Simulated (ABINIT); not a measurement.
Crystal: ZrS.

```
CELL_PARAMETERS angstrom
0.00000 2.62500 2.62500
2.62500 0.00000 2.62500
2.62500 2.62500 0.00000
ATOMIC_POSITIONS crystal
Zr 0.00000 0.00000 0.00000
S 0.50000 0.50000 0.50000
```

Base run:

- Program: ABINIT 10.8.3 (patched build)
- Functional: RPBE
- Potentials or basis: JTH PAW PBE v2.0
- Cutoff: 544 eV
- k mesh: 9 × 9 × 9
- Occupations: fermi-dirac, width 0.05 eV
- Spin: no spin polarisation

Its results: band gap on the k mesh none (metal or under the smearing width); pressure 0.5 GPa.

**Question.** After a change of settings the same cell gave: band gap on the k mesh none (metal or under the smearing width); pressure 4.8 GPa. Which change was it?
A. functional from RPBE to PBEsol
B. functional from RPBE to PBEsol; k mesh from 9 × 9 × 9 to 5 × 5 × 5
C. functional from RPBE to LDA; potentials or basis from JTH PAW PBE v2.0 to PseudoDojo NC SR LDA v0.4.1 standard; cutoff from 544 eV to 952 eV
D. functional from RPBE to rPW86PBE

**Answer.** D.

Caveats: the PAW data sets were made with another functional, which shifts forces and pressure a little.

Runs at the PBE level aren't shown here.

Run times: 8 timed runs behind this (inputs of 2 atoms) took 10 s to 2.6 min of wall time each (median 59 s), on one thread of Arm Neoverse V1 or Arm Neoverse V2. Among them: PBEsol single point, 10 s; LDA band structure (2 runs), 99 s to 2.6 min each. Each time covers all that its run computed. The hosts were shared with other jobs.
